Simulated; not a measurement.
## CdIn2O4, one structure, two calculations

Cell: a COD entry, ions relaxed with PBE at fixed cell.

Space group Fd-3m:1 (No. 227); a = 9.1660 Å.

| site | Wyckoff | site symmetry | x | y | z |
| --- | --- | --- | --- | --- | --- |
| Cd | 8a | -43m | 0.5000 | 0.5000 | 0.0000 |
| In | 16d | .-3m | 0.1250 | 0.1250 | 0.6250 |
| O | 32e | .3m | 0.3625 | 0.3625 | 0.8625 |

One atom of each set is listed; the run and its k-mesh use a cell of 14 atoms with edges of 6.48, 6.48, 6.48 Å.

First run. Level of theory: DFT, PBE, plane waves and PAW, scalar-relativistic, 420 eV cutoff, Γ-centred 4×4×4 k-points, Fermi–Dirac smearing 0.02 eV.

```tsv
site	V_zz (10²¹ V/m²)	η
In	-4.82	0.00
O	1.78	0.00
```

Second run. The same atoms and settings, except that the functional is r2SCAN and the cutoff is 500 eV.

(1) Given the first result, estimate the second.

Results:

(1) 

```
site   V_zz     η  change of V_zz
  In  -4.75  0.00           +0.07
   O   1.48  0.00           -0.30
```

The largest change of V_zz is on O, from 1.78 to 1.48. In per cent, |V_zz| changes by -1 on In, -17 on O (all sites that start above 0.5). Sites without a gradient aren't listed.

For the first run: At this cell the PBE pressure is 7 GPa, so with PBE the cell would grow if it were relaxed. Without spin–orbit coupling (the program notes it for Cd and In) the gradients can shift by some per cent, and by up to a factor of two, as the program warns.
For the second run: Without spin–orbit coupling (the program notes it for Cd and In) the gradients can shift by some per cent, and by up to a factor of two, as the program warns.

Of two timed runs behind this (inputs of 14 atoms), the shorter needed 33 s of wall time and the longer 44 s, on one thread of Intel Xeon Platinum 8259CL (Skylake/Cascade Lake). Launch command: `dft run input.yaml --threads 1 --pin off --max-ram 2560MiB --backend cpu --events-out ev --progress --plain --runs-dir out`. The hosts were shared with other jobs. The program was a development build.
